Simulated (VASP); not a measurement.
**H4IN under changes of volume**

One of the cells (14.187 Å³/atom); the others are scaled copies at fixed shape and fractional positions:

```
CELL_PARAMETERS angstrom
6.19018 0.00000 0.00000
0.00000 6.19018 0.00000
0.00000 0.00000 4.44291
ATOMIC_POSITIONS crystal
I 0.50000 0.00000 0.54853
I 0.00000 0.50000 0.45147
N 0.00000 0.00000 0.00000
N 0.50000 0.50000 0.00000
H 0.00000 0.13756 0.13469
H 0.00000 0.86244 0.13469
H 0.50000 0.63756 0.86531
H 0.50000 0.36244 0.86531
H 0.13756 0.00000 0.86531
H 0.86244 0.00000 0.86531
H 0.63756 0.50000 0.13469
H 0.36244 0.50000 0.13469
```

The cell comes from a database or a generator and needn't be the stable form of this composition.

```yaml
Program: VASP 6.6.1
Functional: PBE
Potentials_or_basis: VASP PAW PBE potentials, release 64 (I, N, H)
Cutoff: 520 eV
k_mesh: 5 × 5 × 6
Occupations: fermi-dirac, width 0.05 eV
Spin: no spin polarisation
```

```csv
volume (Å³/atom),energy over the lowest point (meV/atom),pressure (GPa),gap on the mesh (eV),largest force (eV/Å)
13.074,17.29,4.8,3.90,1.152
13.353,?,?,?,?
13.631,4.68,2.3,3.74,0.575
14.187,0.00,0.2,3.60,0.126
14.465,0.22,-0.7,3.53,0.178
14.743,1.94,-1.5,3.47,0.402
```

Q: What does the run at 13.353 Å³/atom give?

A: Energy over the lowest point 9.90 meV/atom; pressure 3.5 GPa; gap on the mesh 3.82 eV; largest force 0.855 eV/Å.

Worked out: A Birch-Murnaghan fit of order 3 (a polynomial in V^(-2/3)) to the other rows has its minimum at 14.29 Å³/atom with B0 = V·E''(V) = 47 GPa and B' = 3.5 at fixed shape and positions, which overstates the stiffness. It gives 9.89 meV/atom at 13.353 Å³/atom, against the run's 9.90, and -dE/dV = 3.6 GPa, against 3.5. A straight line through the other rows of the gap, of slope -3.59 eV per unit of ln V (its deformation potential), gives 3.82 eV, against the run's 3.82.

Energies are extrapolated to zero smearing.

Caveats: spin-orbit coupling is left out, which moves the levels of the heavy elements; an odd mesh through Γ misses points on the zone boundary, where band edges often lie; forces of over 1 eV/Å show positions far from the minimum, so gaps and moduli don't describe the material at rest (some runs).

Cost: 6 timed runs behind this (PBE equation of state; inputs of 12 atoms) took 1.8 to 2.1 min of wall time each (median 2 min), on one MPI rank of Intel Xeon Platinum 8488C (Sapphire Rapids). Launch command: `mpirun -np 1 vasp_std > vasp.out`. The hosts were shared, so the times are rough.
